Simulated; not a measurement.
Here is a calculation.

The input input.yaml:

```yaml
crystal:
  lattice:
    - [5.9514, 0.0, 0.0]
    - [0.0, 6.6743, 0.0]
    - [0.0, 0.0, 3.179]
  atoms:
    - { symbol: Sb, position: [0.3188, 0.859, 0.5] }
    - { symbol: Sb, position: [0.6812, 0.141, 0.5] }
    - { symbol: Sb, position: [0.8188, 0.641, 0.0] }
    - { symbol: Sb, position: [0.1812, 0.359, 0.0] }
    - { symbol: Ru, position: [0.5, 0.5, 0.5] }
    - { symbol: Ru, position: [0.0, 0.0, 0.0] }
hamiltonian:
  xc: pbe
  pseudopotentials: { kind: paw }
kpoints:
  mp_grid: { grid: [5, 4, 8] }
scf:
  occupations: { method: fermi_dirac, width: 0.05 }
output:
  forces: true
  stress: true
  eigenvalues: true
  write_density: true
  write_potential: true
  elf: true
  volumetric_format: npy
relax:
  f_tol: 0.01
  max_steps: 40
  cell: { stress_tol: 0.05 }
```

Potentials or basis: built-in PAW.

Launch:

```bash
$ dft run input.yaml --threads 2 --pin off --max-ram 5632MiB --backend cpu --events-out ev --progress --plain --runs-dir out
```

(1) Estimate the relaxed volume.

(2) Predict the space group after relaxing (to 0.05 Å).

Results:

(1) 21.86 Å³/atom.

(2) Pnnm (No. 58).

Caveat: odd divisions of the mesh miss points on the zone boundary, where band edges often lie, so the gap on the mesh can be too wide; spin-orbit coupling is left out, which moves the levels of the heavy elements.

The PBE cell relaxation behind this (6 atoms in its input) took 92 s (wall time) on 2 threads of Arm Neoverse V1, with a peak memory of 0.56 GiB. The host was shared, so the time is rough. The program was a development build.
